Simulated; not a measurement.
**BaSr2P2O8: a single-point run**

The task is a single point on BaSr2P2O8 that gives the gradients at the nuclei.

Computed with an electronic-structure code (Kohn-Sham DFT, with the functional, basis and potentials that each input names (as first typed), unless a step's input says otherwise).

1 further run of the same task is left out (it didn't finish).

### 1 The system as given

The structure is trigonal, space group R-3m (No. 166). The conventional cell has a = 5.535 Å, b = 5.535 Å, c = 20.424 Å, α = 90.00°, β = 90.00°, γ = 120.00°. Ba (site symmetry -3m) is surrounded by 6 O at 2.72 Å. Around Sr (site symmetry 3m) lie 10 O at 2.54 to 2.80 Å. Around P (site symmetry 3m) lie 4 O at 1.55 to 1.56 Å. O (site symmetry 3m) is surrounded by 1 P at 1.55 Å. Around O (site symmetry m) lie 1 P at 1.56 Å.

Structure file:

```xyz
13
Lattice="2.7676 1.5979 6.8080 -2.7676 1.5979 6.8080 0.0000 -3.1958 6.8080" Properties=species:S:1:pos:R:3 pbc="T T T"
Ba    0.0000    0.0000    0.0000
Sr    0.0000    0.0000   16.1499
Sr    0.0000    0.0000    4.2740
P     0.0000    0.0000   12.0510
P     0.0000    0.0000    8.3729
O     0.0000    0.0000   13.6053
O     0.0000    0.0000    6.8186
O     1.2726   -0.7347   11.5168
O    -1.2726   -0.7347   11.5168
O     0.0000    1.4694   11.5168
O    -1.2726    0.7347    8.9071
O     1.2726    0.7347    8.9071
O     0.0000   -1.4694    8.9071
```

### 2 Input and run

Input file input.yaml:

```yaml
crystal:
  lattice:
    - [2.767617097, 1.597884476, 6.8079676755]
    - [-2.767617097, 1.597884476, 6.8079676755]
    - [0.0, -3.1957689519, 6.8079676755]
  atoms:
    - { symbol: Ba, position: [0.0, 0.0, 0.0] }
    - { symbol: Sr, position: [0.790736, 0.790736, 0.790736] }
    - { symbol: Sr, position: [0.209264, 0.209264, 0.209264] }
    - { symbol: P, position: [0.590043, 0.590043, 0.590043] }
    - { symbol: P, position: [0.409957, 0.409957, 0.409957] }
    - { symbol: O, position: [0.666148, 0.666148, 0.666148] }
    - { symbol: O, position: [0.333852, 0.333852, 0.333852] }
    - { symbol: O, position: [0.717157, 0.25735, 0.717157] }
    - { symbol: O, position: [0.25735, 0.717157, 0.717157] }
    - { symbol: O, position: [0.717157, 0.717157, 0.25735] }
    - { symbol: O, position: [0.282843, 0.74265, 0.282843] }
    - { symbol: O, position: [0.74265, 0.282843, 0.282843] }
    - { symbol: O, position: [0.282843, 0.282843, 0.74265] }
kpoints:
  mp_grid: { grid: [5, 5, 5] }
scf:
  occupations: { method: fermi_dirac, width: 0.02 }
  max_iter: 60
hamiltonian:
  xc: pbe
  pseudopotentials: { kind: paw }
  hubbard: { sites: [{ species: P, l: p, u_eff: 40.0 }] }
output:
  forces: true
  stress: true
  populations: true
  efg:
    quadrupole_moments_barn: { Ba: 0.236, Sr: 0.305, O: -0.02558 }
    contact_densities: true
```

The run is started by

```console
$ dft run input.yaml --threads 1 --pin off --max-ram 2560MiB --backend cpu --events-out ev --progress --plain --runs-dir out
```

**Question.** How will this run end, and is anything wrong with its input?

The run converged and reported no error, with warnings (gradients without spin orbit). Convergence says nothing about whether the input makes sense.

The suspect setting: hamiltonian.hubbard.sites is [{species: P, l: p, u_eff: 40.0}]. A U of this value distorts the shell's occupations and the levels near the Fermi energy.

To check: delete hamiltonian.hubbard.sites.

Timing: of two timed runs behind this (inputs of 13 atoms), the shorter needed 28 s of wall time and the longer 45 s, on one thread of Intel Xeon Platinum 8375C (Ice Lake). The hosts were shared, and the program was a development build.
